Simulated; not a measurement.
Input and command of a calculation (plane waves; scalar-relativistic PAW potentials unless the input names others):

```yaml
crystal:
  lattice:
    - [4.0265392059, 0.0, 0.0]
    - [-2.013269603, 3.4870852417, 0.0]
    - [0.0, 0.0, 6.8037946025]
  atoms:
    - { symbol: Sn, position: [0.0, 0.0, 0.0] }
    - { symbol: Se, position: [0.6666666667, 0.3333333333, 0.7693170401] }
    - { symbol: Se, position: [0.3333333333, 0.6666666667, 0.2306829599] }
basis:
  ecutwfc: 420
kpoints:
  mp_grid: { grid: [12, 12, 4] }
hamiltonian:
  xc: pbe
scf:
  occupations: { method: gaussian, width: 0.02 }
  mixing: { algorithm: broyden, beta: 1.5, ndim: 1, preconditioner: none }
  max_iter: 75
output:
  forces: true
  eigenvalues: true
  stress: true
relax:
  adjacent_minimum: "off"
  f_tol: 0.008
  max_steps: 40
  cell: { stress_tol: 0.015, fix: [a, b, gamma] }
```

```bash
dft run input.yaml --threads 1 --pin off --max-ram 2560MiB --backend cpu --events-out ev --progress --plain --runs-dir out
```

Will this input run?

The program refuses it, because of mixing far too strong (scf.mixing: not typed → {"algorithm": "broyden", "beta": 1.5, "ndim": 1, "preconditioner": "none"}). Without that key it is accepted.

Abridged log:
```
Error: invalid value for `scf.mixing.beta`: must be finite and in (0, 1]; got 1.5
```